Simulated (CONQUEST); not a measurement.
**BaSi2 in CONQUEST: convergence with smearing width**

BaSi2:

```
CELL_PARAMETERS angstrom
4.06203 0.00000 0.00000
0.00000 5.40911 0.00000
0.00000 0.00000 7.03563
ATOMIC_POSITIONS crystal
Ba 0.49618 0.99994 0.49734
Ba 0.99618 0.99994 0.99734
Si 0.49609 0.43823 0.16718
Si 0.99609 0.43823 0.66718
Si 0.49930 0.56291 0.83149
Si 0.99930 0.56291 0.33149
```

The cell is a database's computed one.

The cell isn't the ideal one: atoms moved at random.

```yaml
Program: CONQUEST 1.3
Task: convergence study
Functional: PBE
Potentials_or_basis: PseudoDojo NC PBE, SZP, grid cutoff 120 Ha
k_mesh: 7 × 5 × 4
Occupations: methfessel-paxton, width 0.4 eV
Spin: no spin polarisation
```

These are the settings of the first run; the series varies smearing width, with any setting tied to it.

Hardware: 1 thread of AMD EPYC 7B13 (Zen 3), with other jobs on the host.

Task: The values tried are 0.4 eV, 0.3 eV, 0.2 eV, 0.1 eV, 0.05 eV, 0.025 eV, 0.01 eV, 0.005 eV, loosest first. From which on does the largest force stay within 0.005 eV/Å of the tightest run that finished?

Result: From 0.05 eV on.

```csv
smearing width,energy less the tightest run (meV/atom),largest force (eV/Å),SCF cycles,CPU time (s),peak memory (GiB)
0.4 eV,1.90,0.331,7,86,1.3
0.3 eV,1.02,0.347,7,86,1.3
0.2 eV,0.32,0.357,7,87,1.3
0.1 eV,0.05,0.350,7,87,1.3
0.05 eV,0.04,0.340,7,86,1.3
0.025 eV,0.02,0.337,7,85,1.3
0.01 eV,0.00,0.338,7,91,1.3
0.005 eV,0.00,0.337,7,88,1.3
```

Against the tightest run, the energy stays within 1 meV/atom from 0.2 eV on. Narrower smearing needs a denser k mesh, so at a fixed mesh the narrowest width isn't the most accurate. The tightest run that finished is the yardstick and may itself not be fully converged.

Caveat, for the tightest run too: the atomic basis is small; the basis of atomic orbitals isn't converged, which shifts pressures, moduli and gaps. Spin-orbit coupling is left out, which matters for the levels of Ba.
